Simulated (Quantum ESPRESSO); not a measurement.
A calculation with Quantum ESPRESSO 7.5 of CuPt (native input, structure typed inline):

The input pw.in:

```
&CONTROL
  calculation = 'scf'
  prefix = 'pwscf'
  outdir = './tmp'
  pseudo_dir = './pseudo'
  tprnfor = .true.
  tstress = .true.
  disk_io = 'low'
/
&SYSTEM
  ibrav = 0
  celldm(1) = 8
  nat = 2
  ntyp = 2
  ecutwfc = 56
  ecutrho = 448
  nbnd = 25
  occupations = 'smearing'
  smearing = 'fd'
  degauss = 0.00367493
/
&ELECTRONS
  conv_thr = 4d-10
  electron_maxstep = 120
  mixing_beta = 0.5
/
ATOMIC_SPECIES
Pt   195.0840 pt_pbesol_v1.4.uspp.F.UPF
Cu    63.5460 cu_pbesol_v1.2.uspp.F.UPF
CELL_PARAMETERS alat
  0.3217960218552   0.1857890198441   1.0026071849252
 -0.3217960218552   0.1857890198441   1.0026071849252
  0.0000000000000  -0.3715780396882   1.0026071849252
ATOMIC_POSITIONS crystal
Pt     0.5000000000    0.5000000000    0.5000000000
Cu     0.0000000000    0.0000000000    0.0000000000
K_POINTS automatic
11 11 11 0 0 0
```

File pp_density.in:

```
&INPUTPP
  prefix = 'pwscf'
  outdir = './tmp'
  filplot = 'density.dat'
  plot_num = 0
/
&PLOT
  nfile = 1
  filepp(1) = 'density.dat'
  iflag = 3
  output_format = 6
  fileout = 'density.cube'
/
```

File pp_potential.in:

```
&INPUTPP
  prefix = 'pwscf'
  outdir = './tmp'
  filplot = 'potential.dat'
  plot_num = 11
/
&PLOT
  nfile = 1
  filepp(1) = 'potential.dat'
  iflag = 3
  output_format = 6
  fileout = 'potential.cube'
/
```

Potentials or basis: GBRV 1.5 PBEsol.

Command:

```sh
$ OMP_NUM_THREADS=1 mpirun -n 2 pw.x -nk 2 -in pw.in > pw.out
$ OMP_NUM_THREADS=1 mpirun -n 1 pp.x -in pp_density.in > pp_density.out
$ OMP_NUM_THREADS=1 mpirun -n 1 pp.x -in pp_potential.in > pp_potential.out
```

The cell comes from a database or a generator and needn't be the stable form of this composition.

**Question.** Write the same calculation in another form: ASE script, structure from a P1 CIF.

**Answer.** As run:

run.py

```python
import numpy as np
from ase.calculators.espresso import Espresso, EspressoProfile
from ase.io import read

atoms = read('CuPt.cif')

input_data = {
    'control': {'calculation': 'scf', 'prefix': 'pwscf', 'outdir': './tmp', 'tprnfor': True, 'tstress': True, 'disk_io': 'nowf'},
    'system': {'ecutwfc': 56.0, 'ecutrho': 448.0, 'nbnd': 25, 'occupations': 'smearing', 'smearing': 'fd', 'degauss': 0.00367493},
    'electrons': {'conv_thr': 4e-10, 'electron_maxstep': 120, 'mixing_beta': 0.5},
}
pseudopotentials = {'Cu': 'cu_pbesol_v1.2.uspp.F.UPF', 'Pt': 'pt_pbesol_v1.4.uspp.F.UPF'}
profile = EspressoProfile(command='mpirun -n 2 pw.x -nk 2', pseudo_dir='pseudo')
dft = Espresso(profile=profile, input_data=input_data, pseudopotentials=pseudopotentials, kpts=(11, 11, 11), koffset=(0, 0, 0))
atoms.calc = dft

print(f'energy {atoms.get_potential_energy():.8f} eV')
print('forces (eV/A)')
print(np.round(atoms.get_forces(), 6))
print('stress (eV/A^3, Voigt)')
print(np.round(atoms.get_stress(), 8))
print(f'Fermi level {dft.get_fermi_level():.4f} eV')
```

Contents of CuPt.cif:

```cif
data_CuPt
_cell_length_a 4.52657364
_cell_length_b 4.52657364
_cell_length_c 4.52657364
_cell_angle_alpha 35.02999647
_cell_angle_beta 35.02999647
_cell_angle_gamma 35.02999647
_space_group_name_H-M_alt 'P1'
_space_group_name_Hall 'P 1'
_space_group_IT_number 1
loop_
_space_group_symop_operation_xyz
'x,y,z'
loop_
_atom_site_label
_atom_site_type_symbol
_atom_site_symmetry_multiplicity
_atom_site_Wyckoff_symbol
_atom_site_fract_x
_atom_site_fract_y
_atom_site_fract_z
_atom_site_occupancy
Pt1 Pt 1 a 0.5000000000 0.5000000000 0.5000000000 1
Cu1 Cu 1 a 0.0000000000 0.0000000000 0.0000000000 1
```

Potentials or basis: GBRV 1.5 PBEsol.

Command:

```sh
$ OMP_NUM_THREADS=1 python run.py
```

Both were run:

|  | native input, structure typed inline | ASE script, structure from a P1 CIF |
| --- | --- | --- |
| Pressure | -4.4 GPa | -4.4 GPa |
| Band gap on the k mesh | none (metal or under the smearing width) | none (metal or under the smearing width) |

Keys that steer only the numerical path or the files written may differ.

Run times: of two timed runs behind this (PBEsol single point; inputs of 2 atoms), the shorter needed 1.8 min of wall time and the longer 7.6 min, on 2 MPI ranks of Arm Neoverse V2. The hosts were shared with other jobs, which can slow a run.
